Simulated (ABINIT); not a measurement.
A run of ABINIT 10.8.3 (patched build) is set up as follows.

run.abi

```
# Pseudopotentials
pp_dirpath "./"
pseudos "N.GGA_PBE-JTH.xml, B.GGA_PBE-JTH.xml"

# Structure
acell 3*1.0
rprim
     4.7209893936     0.0000000000     0.0000000000
    -2.3604946968     4.0884967459     0.0000000000
     0.0000000000     0.0000000000    12.5396556452
ntypat 2
znucl 7 5
natom 4
typat 1 1 2 2
xred
     0.6666666667     0.3333333333     0.2500000000
     0.3333333333     0.6666666667     0.7500000000
     0.6666666667     0.3333333333     0.7500000000
     0.3333333333     0.6666666667     0.2500000000
chkprim 0
chksymtnons 0
tolsym 1.0e-6

# Plane-wave basis
ecut 26.0
pawecutdg 48.0
pawxcdev 0
pawovlp -1

# k points
kptopt 1
ngkpt 12 12 4
nshiftk 1
shiftk 0.0 0.0 0.0

# Exchange and correlation
ixc 11

# Bands and occupations
nband 12
occopt 3
tsmear 0.05 eV

# SCF cycle
nstep 100
tolvrs 1.0e-9

# Output
iomode 3
prtwf 0
prtden 0
prteig 0
prtebands 0
enunit 2

# Relaxation
ionmov 2
ntime 60
tolmxf 0.0002
optcell 2
dilatmx 1.08
ecutsm 0.5
strtarget 3*-6.797862e-04 3*0.0
```

Potentials or basis: JTH PAW PBE v2.0.

Command:

```console
$ abinit run.abi > log 2>&1
```

Task: Predict the band gap on the k mesh.

Result: 3.94 eV, indirect (least direct gap 4.37 eV).

Task: Predict the relaxed volume.

Result: 7.25 Å³/atom.

Task: Estimate the space group after relaxing (to 0.05 Å).

Result: P6_3/mmc (No. 194).

Final structure:
```
N B
1.0
     2.47909    0.00000    0.00000
    -1.23954    2.14695    0.00000
     0.00000    0.00000    5.44856
N B
2 2
Cartesian
  1.2395 0.7157 1.3621
  0.0000 1.4313 4.0864
  1.2395 0.7157 4.0864
  0.0000 1.4313 1.3621
```

Caveat: the volume moved by over 15 %; this functional lacks dispersion, which binds the layers, so the pressure and a relaxed spacing across them are unreliable; the atomic spheres overlap. A k mesh can miss the band edges.

Time and hardware: the PBE cell relaxation behind this (4 atoms in its input) took 3.9 min of wall time on one thread of Arm Neoverse V1. The host was shared with other jobs.
